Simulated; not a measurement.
# ZnCdSe2 (R3m): tuning threads

Aim: find the choice of threads that runs ZnCdSe2 fastest, at PBE. This setting moves, with any that are tied to it; all else stays.

Everything below comes from runs of the program. Logs are shortened: lines on timing, memory, paths and dates and some standing lists are left out, and cuts for length are marked.

## (1) The structure

The structure is trigonal, space group R3m (No. 160). Conventional cell: a = 4.225 Å, b = 4.225 Å, c = 20.751 Å, α = 90.00°, β = 90.00°, γ = 120.00°. Around Cd (site symmetry 3m) lie 4 Se at 2.64 to 2.69 Å. Around Se (site symmetry 3m) lie 1 Zn at 2.47 Å and 3 Cd at 2.64 Å. Se (site symmetry 3m) has 3 Zn at 2.55 Å and 1 Cd at 2.69 Å as nearest neighbours. Zn (site symmetry 3m) is surrounded by 4 Se at 2.47 to 2.55 Å.

The cell comes from a database or a generator and needn't be the stable form of this composition.

## (2) With threads 56

Input file input.yaml:

```yaml
crystal:
  lattice:
    - [2.1124767937, 1.2196390455, 6.9168359716]
    - [-2.1124767937, 1.2196390455, 6.9168359716]
    - [0.0, -2.439278091, 6.9168359716]
  atoms:
    - { symbol: Cd, position: [0.999172, 0.999172, 0.999172] }
    - { symbol: Se, position: [0.380978, 0.380978, 0.380978] }
    - { symbol: Se, position: [0.869654, 0.869654, 0.869654] }
    - { symbol: Zn, position: [0.500196, 0.500196, 0.500196] }
kpoints:
  mp_grid: { grid: [7, 7, 7] }
scf:
  occupations: { method: fermi_dirac, width: 0.05 }
hamiltonian:
  xc: pbe
  pseudopotentials: { kind: all_electron, lapw: { basis_error: 0.002 } }
output:
  forces: true
  stress: true
  eigenvalues: true
```

Potentials or basis: all-electron LAPW, scalar-relativistic.

Command:

```
> dft run input.yaml --threads 56 --pin off --max-ram 65536MiB --backend cpu --events-out ev --progress --plain --runs-dir out
```

It took 5.8 s on 56 threads of Arm Neoverse N1, host not shared; peak memory 2.3 GiB.

The run converged. Its results:

```yaml
Free_energy: -333362.3828 eV
Pressure: -0.2 GPa
Largest_force: 0.084 eV/Å
Band_gap_on_the_k_mesh: 0.63 eV, direct
```

## (3) With threads 32

input.yaml is that of step 2.

Potentials or basis: all-electron LAPW, scalar-relativistic.

Command:

```
> dft run input.yaml --threads 32 --pin off --max-ram 65536MiB --backend cpu --events-out ev --progress --plain --runs-dir out
```

Run time: 8.2 s. Hardware: 32 threads of Arm Neoverse N1, host not shared; peak memory 1.4 GiB.

The run converged. Its results:

| Item | Value |
| --- | --- |
| Free energy | -333362.3828 eV |
| Pressure | -0.2 GPa |
| Largest force | 0.084 eV/Å |
| Band gap on the k mesh | 0.63 eV, direct |

## (4) With threads 16

input.yaml is that of step 3.

Command:

```
> dft run input.yaml --threads 16 --pin off --max-ram 65536MiB --backend cpu --events-out ev --progress --plain --runs-dir out
```

Run time: 14 s. Hardware: 16 threads of Arm Neoverse N1, host not shared; peak memory 1.1 GiB.

The run converged. Its results:

* Free energy: -333362.3828 eV
* Pressure: -0.2 GPa
* Largest force: 0.084 eV/Å
* Band gap on the k mesh: 0.63 eV, direct

## (5) With threads 8

input.yaml is that of step 4.

Command:

```
> dft run input.yaml --threads 8 --pin off --max-ram 65536MiB --backend cpu --events-out ev --progress --plain --runs-dir out
```

Wall time 26 s (8 threads of Arm Neoverse N1, host not shared); peak memory 0.84 GiB.

It converged, with:

```yaml
Free_energy: -333362.3828 eV
Pressure: -0.2 GPa
Largest_force: 0.084 eV/Å
Band_gap_on_the_k_mesh: 0.63 eV, direct
```

## (6) With threads 4

input.yaml is that of step 5.

Potentials or basis: all-electron LAPW, scalar-relativistic.

Command:

```
> dft run input.yaml --threads 4 --pin off --max-ram 65536MiB --backend cpu --events-out ev --progress --plain --runs-dir out
```

Wall time 50 s (4 threads of Arm Neoverse N1, host not shared); peak memory 0.69 GiB.

It converged, with:

| Item | Value |
| --- | --- |
| Free energy | -333362.3828 eV |
| Pressure | -0.2 GPa |
| Largest force | 0.084 eV/Å |
| Band gap on the k mesh | 0.63 eV, direct |

## (7) With threads 2

input.yaml is that of step 6.

Command:

```
> dft run input.yaml --threads 2 --pin off --max-ram 65536MiB --backend cpu --events-out ev --progress --plain --runs-dir out
```

It took 98 s on 2 threads of Arm Neoverse N1, host not shared; peak memory 0.62 GiB.

The run converged. Its results:

```yaml
Free_energy: -333362.3828 eV
Pressure: -0.2 GPa
Largest_force: 0.084 eV/Å
Band_gap_on_the_k_mesh: 0.63 eV, direct
```

## (8) With threads 1

input.yaml is that of step 7.

Potentials or basis: all-electron LAPW, scalar-relativistic.

Command:

```
> dft run input.yaml --threads 1 --pin off --max-ram 65536MiB --backend cpu --events-out ev --progress --plain --runs-dir out
```

Standard output:

```text
Warning: RAYON_NUM_THREADS=56 ignored (pool sized by the plan → 1); use --threads N
LAPW: plane waves up to 8.577 Å⁻¹, error target 2.0e-3 eV per atom; small_component_spin mean_spin; Zn in spheres of 1.260 Å, 20 of its electrons in bands, Dirac shells []; Se in spheres of 1.214 Å, 24 of its electrons in bands, Dirac shells []; Cd in spheres of 1.310 Å, 20 of its electrons in bands, Dirac shells [] (how accurate: hamiltonian.pseudopotentials.lapw.basis_error, Limitations)
Engine: dft, aarch64-unknown-linux-gnu
Pseudopotentials: kind: all_electron
Pseudopotential: Cd, LAPW, valence charge 20, lapw/all_electron/scalar/gaussian/Cd, Koelling and Harmon's equation, gaussian nucleus
Pseudopotential: Se, LAPW, valence charge 24, lapw/all_electron/scalar/gaussian/Se, Koelling and Harmon's equation, gaussian nucleus
Pseudopotential: Zn, LAPW, valence charge 20, lapw/all_electron/scalar/gaussian/Zn, Koelling and Harmon's equation, gaussian nucleus
Functional definition: PBE
  parameter kappa = 0.804
  parameter beta = 0.06672455060314922
  exchange = pbe_x(kappa = kappa, mu = beta*pi^2/3)
  correlation = pbe_c(beta = beta)
Crystal: 4 atoms, lattice volume = 106.926 Å³
Basis set: ecut = 280.27644212642537 eV, 1105 PW (Γ), FFT grids on a1−a3, a2−a3, a3, exchange–correlation at level 2
Bands: 53, of which v1, the nominal top of the filled ones, is band 44 counted from 1 (43 counted from 0)
Symmetry: 6 space group operations
Space group: R3m (ITA 160), of the structure as read, at distance tolerance 4.7e-5 Å
k-points: 44 of 343 (time reversal used)
Non-local potential: Cd, projectors of the file, none
Non-local potential: Se, projectors of the file, none
Non-local potential: Zn, projectors of the file, none
Initial density: superposition of atomic densities (chi_scale 0.1, normalization cell, long waves kept (reshape's long-wave potential 0.05 eV rms))
Initial wavefunctions: plane waves of lowest kinetic energy (no species holds an atomic orbital)
Functional: x = pbe(κ = 0.804, μ = 0.2195149727645171), c = pbe(β = 0.06672455060314922)
iter 1 solved again at ethr=2.18e-3 eV; its pass at ethr=1.00e-1 eV (dr2=1.92e0 eV) is discarded
SCF iter   1: F=—  HF=-333363.073854 eV  |F-HF|=—  |Δ(HF+E_count)|=         —  Δρ=2.95e-2  dr2=1.92e0  ethr=2.18e-3  ⟨swp⟩=2.0  Hψ=14424  notcnv=0
preconditioner: auto → Resta (q_TF=auto, 2.641 Å⁻¹)  ε∞=4.4  [insulator: Δε(μ)=1.117 eV  Ē_g=11.692 eV  σ=0.050 eV  W_gap=1.00  n_scr=28 (ndim 8)  ℏωp=21.5 eV  f_vac=0.225  D(μ)=0.00/eV (n_scr^D=0)  ε∞_Penn≈4.4]
SCF iter   2: F=—  HF=-333362.483837 eV  |F-HF|=—  |Δ(HF+E_count)|=   5.90e-1  Δρ=1.38e-2  dr2=3.83e-1  ethr=2.18e-3  ⟨swp⟩=2.0  Hψ=7073  notcnv=0
SCF iter   3: F=—  HF=-333362.437005 eV  |F-HF|=—  |Δ(HF+E_count)|=   4.68e-2  Δρ=8.06e-3  dr2=1.26e-1  ethr=4.35e-4  ⟨swp⟩=2.0  Hψ=7052  notcnv=0
SCF iter   4: F=—  HF=-333362.379290 eV  |F-HF|=—  |Δ(HF+E_count)|=   5.77e-2  Δρ=3.65e-3  dr2=2.18e-2  ethr=1.44e-4  ⟨swp⟩=2.2  Hψ=7060  notcnv=0
iter 5 solved again at ethr=2.31e-6 eV; its pass at ethr=2.48e-5 eV (dr2=2.03e-3 eV) is discarded
SCF iter   5: F=—  HF=-333362.382243 eV  |F-HF|=—  |Δ(HF+E_count)|=   2.95e-3  Δρ=1.19e-3  dr2=2.03e-3  ethr=2.31e-6  ⟨swp⟩=2.0  Hψ=11436  notcnv=0
SCF iter   6: F=—  HF=-333362.382063 eV  |F-HF|=—  |Δ(HF+E_count)|=   1.80e-4  Δρ=4.67e-4  dr2=3.46e-4  ethr=2.30e-6  ⟨swp⟩=3.0  Hψ=6888  notcnv=0
SCF iter   7: F=—  HF=-333362.382676 eV  |F-HF|=—  |Δ(HF+E_count)|=   6.13e-4  Δρ=1.68e-4  dr2=5.73e-5  ethr=3.93e-7  ⟨swp⟩=3.0  Hψ=7005  notcnv=0
SCF iter   8: F=—  HF=-333362.382771 eV  |F-HF|=—  |Δ(HF+E_count)|=   9.45e-5  Δρ=7.54e-5  dr2=1.10e-5  ethr=6.51e-8  ⟨swp⟩=3.0  Hψ=7010  notcnv=0
SCF iter   9: F=—  HF=-333362.382802 eV  |F-HF|=—  |Δ(HF+E_count)|=   3.13e-5  Δρ=2.41e-5  dr2=9.37e-7  ethr=1.25e-8  ⟨swp⟩=3.0  Hψ=7180  notcnv=0
SCF iter  10: F=-333362.382804 eV  HF=-333362.382804 eV  |F-HF|=4.11e-8  |Δ(HF+E_count)|=   1.89e-6  Δρ=7.04e-6  dr2=6.90e-8  ethr=1.06e-9  ⟨swp⟩=3.0  Hψ=7223  notcnv=0
SCF 1 converged in 10 iterations: F = -333362.382804 eV  dr2 = 6.90e-8
SCF converged after 10 iterations
Free energy (F): -333362.382804 eV
Harris-Foulkes:  -333362.382804 eV  (|F-HF|=4.11e-8)
Internal energy: -333362.382784 eV  (E = F + TS)
E sigma→0 (E₀):  -333362.382794 eV
Entropy (-TS):   -0.000020 eV (-0.005 meV/atom)
Fermi energy:    7.800127 eV
--- Per-component energies (eV) ---
  E_band       = -4382.843088
  E_kinetic    = 344635.343053
  E_xc         = -10951.566351
  E_electrostatic = -667046.159486  (all electrons and nuclei)
  E_smearing   = -0.000020  (= −TS)
  E_closure    = 0.000000  (closes the sum)
  E_atoms      = -333350.955527  (free atoms, spherical and without spin; not in F)
  Σ components = -333362.382804   (vs F -333362.382804, Δ=0.00e0)
  Basis errors (estimates in eV, not in F): energy 8.8e-4 per atom: plane waves 7.9e-4 (4.7e-4 summed), levels above the bands 2.2e-79, relativity 5.7e-8, radial functions 8.6e-5, core shells 2.5e-6; eigenvalues (radial functions only) 2.2e-6; not estimated: angular momenta, meshes, grids; target (lapw.basis_error) 2.0e-3; muffin-tin radii Zn 1.260 Å, Se 1.214 Å, Cd 1.310 Å
--- Forces (eV/Å), atoms counted from 1 ---
  atom   1  Cd     0.00000000     0.00000000    -0.08374581
  atom   2  Se    -0.00000000    -0.00000000     0.01344941
  atom   3  Se    -0.00000000    -0.00000000     0.03798374
  atom   4  Zn     0.00000000     0.00000000     0.03227229
  max |Σ_I F_I| component: 4.04e-5 eV/Å
--- Stress (GPa, compression-positive) ---
       -0.283494       0.000000      -0.000000
        0.000000      -0.283494      -0.000000
       -0.000000      -0.000000      -0.162104
  P = ⅓ Tr σ = -0.2430 GPa (-2.430 kbar)
--- Band table (eV; the first three rows and the last of 44) ---
  k-point 0: bands = ["-199.6834", "-199.4800", "-139.1524", "-139.1524", "-139.1430", "-138.9576", "-138.9411", "-138.9411", "-117.7025", "-94.1521", "-71.8737", "-71.8716", "-71.8716", "-55.2210", "-55.2210", "-55.2156", "-39.3651", "-39.3651", "-39.3563", "-39.3563", "-39.3559", "-39.1711", "-39.1647", "-39.1647", "-39.1520", "-39.1520", "-5.2233", "-4.6878", "-0.3731", "-0.3731", "-0.1711", "-0.0711", "-0.0711", "1.1175", "1.1175", "1.3077", "1.3425", "1.3425", "2.8920", "6.5901", "6.5901", "7.3280", "7.4463", "7.4463", "8.0722", "9.8295", "13.1788", "13.1788", "13.2000", "13.9525", "13.9525", "15.2884", "16.8533"]
  k-point 1: bands = ["-199.6834", "-199.4800", "-139.1524", "-139.1524", "-139.1430", "-138.9576", "-138.9411", "-138.9411", "-117.7025", "-94.1521", "-71.8737", "-71.8716", "-71.8716", "-55.2211", "-55.2210", "-55.2156", "-39.3651", "-39.3650", "-39.3563", "-39.3563", "-39.3559", "-39.1711", "-39.1648", "-39.1647", "-39.1520", "-39.1520", "-5.1418", "-4.6556", "-0.3475", "-0.3376", "-0.1576", "-0.0729", "-0.0689", "1.1264", "1.1365", "1.3054", "1.3424", "1.3463", "3.0339", "5.7227", "6.2363", "6.4269", "7.1754", "7.2002", "9.2860", "10.6088", "12.7443", "13.2818", "13.6027", "13.6497", "14.3841", "15.2756", "17.0730"]
  k-point 2: bands = ["-199.6834", "-199.4800", "-139.1524", "-139.1524", "-139.1430", "-138.9576", "-138.9411", "-138.9411", "-117.7025", "-94.1521", "-71.8737", "-71.8716", "-71.8716", "-55.2212", "-55.2211", "-55.2156", "-39.3651", "-39.3650", "-39.3563", "-39.3563", "-39.3559", "-39.1711", "-39.1648", "-39.1647", "-39.1520", "-39.1520", "-4.9383", "-4.5940", "-0.2958", "-0.2567", "-0.1251", "-0.0552", "-0.0448", "1.1585", "1.1770", "1.3007", "1.3462", "1.3760", "3.2731", "4.6359", "4.9713", "6.1061", "6.5931", "6.7070", "10.4124", "11.2469", "12.3332", "13.2429", "14.1659", "14.4570", "15.0764", "15.3198", "16.3280"]
  k-point 43: bands = ["-199.6834", "-199.4800", "-139.1524", "-139.1524", "-139.1430", "-138.9576", "-138.9411", "-138.9411", "-117.7025", "-94.1521", "-71.8737", "-71.8716", "-71.8716", "-55.2211", "-55.2210", "-55.2156", "-39.3651", "-39.3650", "-39.3563", "-39.3563", "-39.3559", "-39.1711", "-39.1648", "-39.1648", "-39.1520", "-39.1520", "-5.0025", "-4.8090", "-0.3465", "-0.3331", "-0.2344", "-0.0734", "-0.0676", "1.1208", "1.1329", "1.1726", "1.3364", "1.3415", "4.3314", "4.7451", "6.0726", "6.5023", "6.6790", "7.0975", "10.2227", "10.6895", "12.2573", "13.3190", "13.6577", "13.8285", "14.5332", "14.6458", "16.3718"]
```

It took 3.2 min on 1 thread of Arm Neoverse N1, host not shared; peak memory 0.61 GiB.

Results:

| Item | Value |
| --- | --- |
| Free energy | -333362.3828 eV |
| Pressure | -0.2 GPa |
| Largest force | 0.084 eV/Å |
| Band gap on the k mesh | 0.63 eV, direct |

## (9) Summary

```tsv
threads	energy less the last converged row (meV/atom)	SCF cycles	wall time (s)	peak memory (GiB)
56	0.00	10	5.8	2.3
32	0.00	10	8.2	1.4
16	0.00	10	14	1.1
8	0.00	10	26	0.84
4	0.00	10	50	0.69
2	0.00	10	98	0.62
1	0.00	10	190	0.61
```

Fastest here: 56 (5.8 s); slowest of those that converged: 1 (190 s). These are single runs, one after another on one machine, so differences under about a fifth mean little.

Caveats: an odd mesh through Γ misses points on the zone boundary, where band edges often lie.
